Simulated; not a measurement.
All numbers below come from DFT PBE, scalar-relativistic, plane waves, PAW. Settings: cutoff 420 eV, Γ-centred meshes spaced at most about 0.3 Å⁻¹, and about 0.25 Å⁻¹ or finer for metals (2π included), Gaussian smearing. Spin is collinear.

Each guess is relaxed in cell and atoms at zero pressure, on a coarse mesh first where it starts far from rest and then on a converged one. The steps can't lower the symmetry of the start, but it can rise. Energies are static (0 K, no zero-point motion).

Two unrelaxed guesses for MnGe:

A. (collinear spin from parallel moments)

```
Mn Ge
1.0
     0.00000    2.35332    2.35332
     2.35332    0.00000    2.35332
     2.35332    2.35332    0.00000
Mn Ge
1 1
Direct
  0.50000 0.50000 0.50000
  0.00000 0.00000 0.00000
```

B. (collinear spin from parallel moments)

```
Mn Ge
1.0
     3.13855    0.00000    0.00000
    -1.56928    2.71806    0.00000
     0.00000    0.00000    3.05552
Mn Ge
1 1
Cartesian
  0.0000 0.0000 0.0000
  1.5693 0.9060 1.5278
```

**Question.** Where do they end, and which end is lower?

**Answer.** B ends lower, by 146 meV/atom. A: Fm-3m at 13.0 Å³/atom → Fm-3m (rock salt type) at 16.2 Å³/atom; B: P-6m2 at 13.0 Å³/atom → P-6m2 (tungsten carbide type) at 13.8 Å³/atom. Counting Ge atoms around Mn (those within 1.25 times the shortest such distance or 1.15 times the sum of covalent radii), the end of A and the end of B both have Mn 6. End of A. Conventional cell: a = 5.061 Å. Around Mn lie 6 Ge at 2.53 Å; Ge has 6 Mn at 2.53 Å. End of B. Conventional cell: a = 2.922 Å, c = 3.726 Å. Mn has 6 Ge at 2.51 Å and 6 Mn at 2.92 Å; around Ge lie 6 Mn at 2.51 Å and 6 Ge at 2.92 Å.

Ends held by symmetry can be saddle points. Neither end is the lowest form computed: that has the FeSi (B20) type, space group P2_13 (No. 198), is reached from a Materials Project cell and lies 137 meV/atom below the better end. Even the lowest of the cells shown lies +0.04 eV/atom against the elements. The magnetic state reached may not be the lowest. Some types were kept out of the candidates beforehand, so the set may lack a known form.
